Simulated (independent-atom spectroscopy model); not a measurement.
**X-ray fluorescence of ZnAg₂GeO₄**

Material: ZnAg₂GeO₄, density 6.312 g/cm³ (from a cell in the Crystallography Open Database). Simulated primary fluorescence of a thick homogeneous sample (Sherman equation, xraylib cascade cross sections); no secondary enhancement or detector response. Only a fixed set of main lines is modelled (Kα, Kβ; from Sc Lℓ, Lη, Lα, Lβ1-4,6,15, Lγ1-3; from Gd Mα and Mβ, which are rough), and Siegbahn partners within 80 eV are merged at their weighted mean. Lines under 1 keV or 0.3 % are left out.

Input settings:

```yaml
task: "xrf"
elements: ["Zn", "Ag", "Ge", "O"]
counts: [1, 2, 1, 4]
density: 6.312   # g/cm^3
photon_energy: 17.479   # keV
incidence_angle: 45   # deg
take_off_angle: 45   # deg
```

Conditions: 17.479 keV photons, incidence 45°, take-off 45° from the surface.

```
energy (keV)  assignment  relative intensity  depth (μm)
       2.984    Ag Lα1,2                 1.6         1.8
       3.151      Ag Lβ1                0.70         2.0
       3.223    Ag Lβ3,4                0.40         2.1
       8.631    Zn Kα1,2                71.2         7.9
       9.572    Zn Kβ1,3                12.0         9.7
       9.876    Ge Kα1,2               100.0         7.9
      10.980    Ge Kβ1,3                17.6         9.7
      11.101      Ge Kβ2                0.39         9.9
```

The depth is the 1/e sampling depth of each line in this geometry.

Problem. How do the shares of the listed intensity compare with the atomic fractions?

Solution. Ge: 57.9 % of the intensity, 12.5 % of the atoms; Zn: 40.8 % of the intensity, 12.5 % of the atoms; Ag: 1.3 % of the intensity, 25.0 % of the atoms. Excitation, fluorescence yield and absorption in the matrix differ from line to line. No peak is listed for O (not excited, outside the range or under the cut).
